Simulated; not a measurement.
# LiHg: elastic constants

Aim: for LiHg, tighten the relaxation for response calculations and compute the elastic constants.

Program: an electronic-structure code. Level of theory: DFT PBE, scalar-relativistic, plane waves, PAW. These are calculated values, not measurements.

1 further run of the same task is left out (set aside as unsound or not needed).

## Step 1: Starting point

It takes space group Pm-3m (No. 221, cubic). Conventional cell: a = 3.338 Å, b = 3.338 Å, c = 3.338 Å, α = 90.00°, β = 90.00°, γ = 90.00°. Li (site symmetry m-3m) has 8 Hg at 2.89 Å as nearest neighbours. Hg (site symmetry m-3m) is surrounded by 8 Li at 2.89 Å.

Structure file:

```cif
data_structure
_symmetry_space_group_name_H-M 'P 1'
_symmetry_Int_Tables_number 1
_cell_length_a 3.3384
_cell_length_b 3.3384
_cell_length_c 3.3384
_cell_angle_alpha 90.000
_cell_angle_beta 90.000
_cell_angle_gamma 90.000
_cell_volume 37.21
loop_
_atom_site_label
_atom_site_type_symbol
_atom_site_fract_x
_atom_site_fract_y
_atom_site_fract_z
_atom_site_occupancy
Li1 Li 0.00000 0.00000 0.00000 1
Hg1 Hg 0.50000 0.50000 0.50000 1
```

It is the result of an earlier relaxation at this level (volume 18.60 Å³/atom; gap on the mesh: none (metal)).

## Step 2: Tight relaxation for the response runs, with the smearing for a metal

Response functions are second derivatives at a minimum, so forces and stress are first brought close to zero on the mesh and occupations that the response runs use.

The input, input.yaml:

```yaml
crystal:
  lattice:
    - [3.3384414142, 0.0, 0.0]
    - [0.0, 3.3384414142, 0.0]
    - [0.0, 0.0, 3.3384414142]
  atoms:
    - { symbol: Li, position: [0.0, 0.0, 0.0] }
    - { symbol: Hg, position: [0.5, 0.5, 0.5] }
basis:
  ecutwfc: 420
kpoints:
  mp_grid: { grid: [12, 12, 12] }
hamiltonian:
  xc: pbe
scf:
  occupations: { method: fermi_dirac, width: 0.15 }
output:
  forces: true
  stress: true
  eigenvalues: true
relax:
  adjacent_minimum: "off"
  f_tol: 0.001
  max_steps: 60
  cell: { stress_tol: 0.01 }
```

The run is started by

```bash
$ dft run input.yaml --threads 1 --pin off --max-ram 2560MiB --backend cpu --events-out ev --progress --plain --runs-dir out
```

What it wrote, shortened:

```text
Warning: RAYON_NUM_THREADS=1 ignored (pool sized by the plan → 1); use --threads N
[...]
Pseudopotentials: kind: paw
Pseudopotential: Li, paw, valence charge 3, recommended cutoff 420 eV (normal), Li.paw
Pseudopotential: Hg, paw, valence charge 20, recommended cutoff 420 eV (normal), Hg.paw
Functional definition: PBE
[...]
Crystal: 2 atoms, lattice volume = 37.208 Å³
Basis set: ecut = 420 eV, 739 PW (Γ), exchange–correlation on 48×48×48 points (8 copies of the dense FFT grid, shifted against one another)
Bands: 16, of which v1, the nominal top of the filled ones, is band 12 counted from 1 (11 counted from 0)
Symmetry: 48 space group operations
Space group: Pm-3m (ITA 221), of the structure as read, at distance tolerance 3.3e-5 Å
k-points: 84 of 1728
[...]
SCF iter   1: F=—  HF=-14018.922866 eV  |F-HF|=—  |Δ(HF+E_count)|=         —  Δρ=8.08e-4  dr2=2.19e-4  ethr=1.77e-3  ⟨swp⟩=5.1  Hψ=6109  notcnv=0
[...]
relax step   1: F+E_penalty+E_count = -14018.92333064 eV  Δ(F+E_penalty+E_count) = +0.000e0 eV  max|allowed force component| = 1.475e-29 eV/Å  Δτ_max = 0.0000 Å  P = +0.130 GPa  Ω = 37.208 Å³  (6 SCF iters, dr2 threshold 1.00e-7 eV, accepted)
[...]
relax step   3: F+E_penalty+E_count = -14018.92335847 eV  Δ(F+E_penalty+E_count) = -6.156e-6 eV  max|allowed force component| = 3.155e-30 eV/Å  Δτ_max = 0.0000 Å  P = -0.000 GPa  Ω = 37.365 Å³  energy of the carried Pulay correction = -3.560e-5 eV  (4 SCF iters, dr2 threshold 7.99e-10 eV, accepted)
[...]
relax step   4: F+E_penalty+E_count = -14018.92339739 eV  Δ(F+E_penalty+E_count) = -3.892e-5 eV  max|allowed force component| = 8.464e-30 eV/Å  Δτ_max = 0.0000 Å  P = -0.001 GPa  Ω = 37.365 Å³  stress off target by 9.51e-4 GPa  SCF on the basis re-selected at this cell (its energy is not [...]
SCF converged after 6 iterations
Free energy (F): -14018.923397 eV
[...]
E sigma→0 (E₀):  -14018.898737 eV
Entropy (-TS):   -0.049321 eV (-24.661 meV/atom)
Fermi energy:    10.552356 eV
[...]
--- Forces (eV/Å), atoms counted from 1 ---
  atom   1  Li     0.00000000    -0.00000000     0.00000000
  atom   2  Hg     0.00000000     0.00000000     0.00000000
[...]
--- Stress (GPa, compression-positive) ---
       -0.000951      -0.000000      -0.000000
       -0.000000      -0.000951       0.000000
        0.000000       0.000000      -0.000951
  P = ⅓ Tr σ = -0.0010 GPa (-0.010 kbar)
--- Band table (eV; the first three rows and the last of 84) ---
  k-point 0: bands = ["-104.7051", "-53.1237", "-53.1237", "-53.1237", "-35.9032", "2.5770", "2.7680", "2.7680", "3.8332", "3.8332", "3.8332", "15.5681", "15.5681", "15.5681", "20.4834", "20.4834"]
[...]
--- Relaxed structure (3 steps of the walk, 3 accepted, 1 SCFs on fresh bases) ---
  F+E_penalty+E_count = -14018.92339739 eV   max|allowed force component| = 8.464e-30 eV/Å   (the final SCF, on the basis selected at the relaxed cell)
  cell:  # Å, volume = 37.3648 Å³
    - [3.3431380862695517, -2.5679065925163143e-34, 0.0]
    - [-2.5679065925163143e-34, 3.3431380862695517, 0.0]
    - [0.0, 0.0, 3.3431380862695517]
  atoms:
    - { symbol: Li, position: [6.009322245015692e-37, -3.7558264033971485e-37, -3.004661122507846e-37] }
    - { symbol: Hg, position: [0.5, 0.5, 0.5] }
```

It took 10 s on 1 thread of Intel Xeon Platinum 8259CL at 2.50GHz (Skylake/Cascade Lake), shared host; peak memory 0.41 GiB.

Relaxation path:

```
step  E - E(step 1) (eV/cell)  largest force component (eV/Å)  pressure (GPa)  volume (Å³)
   1                   0.0000                          0.0000            0.13        37.21
   2                   0.0000                          0.0000           -0.02        37.39
   3                   0.0000                          0.0000            0.00        37.36
   4                  -0.0001                          0.0000            0.00        37.36
```

Step 1 is the start. Step 4 repeats the geometry before it on a plane-wave basis chosen anew for that cell, so its energy need not be comparable with the rows above.

|  | before | after | change |
| --- | --- | --- | --- |
| a (Å) | 3.338 | 3.343 | +0.1 % |
| b (Å) | 3.338 | 3.343 | +0.1 % |
| c (Å) | 3.338 | 3.343 | +0.1 % |
| volume (Å³/atom) | 18.60 | 18.68 | +0.4 % |
| shortest distance (Å) | 2.891 | 2.895 | +0.1 % |
| space group (0.01 Å) | Pm-3m | Pm-3m | same |

Forces and stress were held to the start's 48 operations: a distortion of lower symmetry was not tested.

(Part 1 of 2 ends here.)
